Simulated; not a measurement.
A run of the program is set up as follows.

The input input.yaml:

```yaml
crystal:
  lattice:
    - [2.58793443, 1.46547069, 4.365175]
    - [-2.35918559, 1.54185987, 4.21336773]
    - [0.1805294, -3.3803639, 4.40909768]
  atoms:
    - { symbol: Ga, position: [0.32497161, 0.37031145, 0.35198282] }
    - { symbol: Ga, position: [0.14725398, 0.14440322, 0.1397379] }
    - { symbol: Ga, position: [0.64084405, 0.65813649, 0.6333663] }
    - { symbol: Ga, position: [0.84656126, 0.8593385, 0.85637709] }
    - { symbol: O, position: [0.55723111, 0.95958374, 0.24781688] }
    - { symbol: O, position: [0.24925324, 0.55421211, 0.94762607] }
    - { symbol: O, position: [0.95847097, 0.24754537, 0.54997002] }
    - { symbol: O, position: [0.44956687, 0.04089686, 0.75390591] }
    - { symbol: O, position: [0.74628567, 0.43622555, 0.08054474] }
    - { symbol: O, position: [0.07956124, 0.72934671, 0.43867228] }
hamiltonian:
  xc: pbe
  pseudopotentials: { kind: paw }
kpoints:
  mp_grid: { grid: [7, 7, 6] }
scf:
  occupations: { method: fermi_dirac, width: 0.05 }
output:
  forces: true
  stress: true
  eigenvalues: true
```

Potentials or basis: built-in PAW.

Run with:

```sh
$ dft run input.yaml --threads 4 --pin off --max-ram 11264MiB --backend cpu --events-out ev --progress --plain --runs-dir out
```

Task: Estimate the largest force.

Result: 4.970 eV/Å.

Task: What does it give for the band gap on the k mesh?

Result: 1.45 eV, indirect (least direct gap 1.50 eV).

Forces in eV/Å, atoms in the order of the input:
```
Ga   4.594  1.468 -0.456
Ga  -0.086 -0.425 -0.805
Ga  -0.146 -0.573 -1.040
Ga   0.578 -0.120  0.597
O    0.042 -0.147 -0.491
O   -0.389  0.474 -0.285
O   -0.612 -1.005 -0.619
O    0.210 -0.057  0.726
O    0.125  0.721 -0.068
O   -4.316 -0.335  2.442
```

Caveat: odd divisions of the mesh miss points on the zone boundary, where band edges often lie, so the gap on the mesh can be too wide; forces of over 1 eV/Å show positions far from the minimum, so gaps and moduli don't describe the material at rest. A k mesh can miss the band edges.

Cost: the PBE single point behind this (10 atoms in its input) took 22 s on 4 threads of Arm Neoverse V1, with a peak memory of 0.82 GiB. The host was shared with other jobs. The program was a development build.
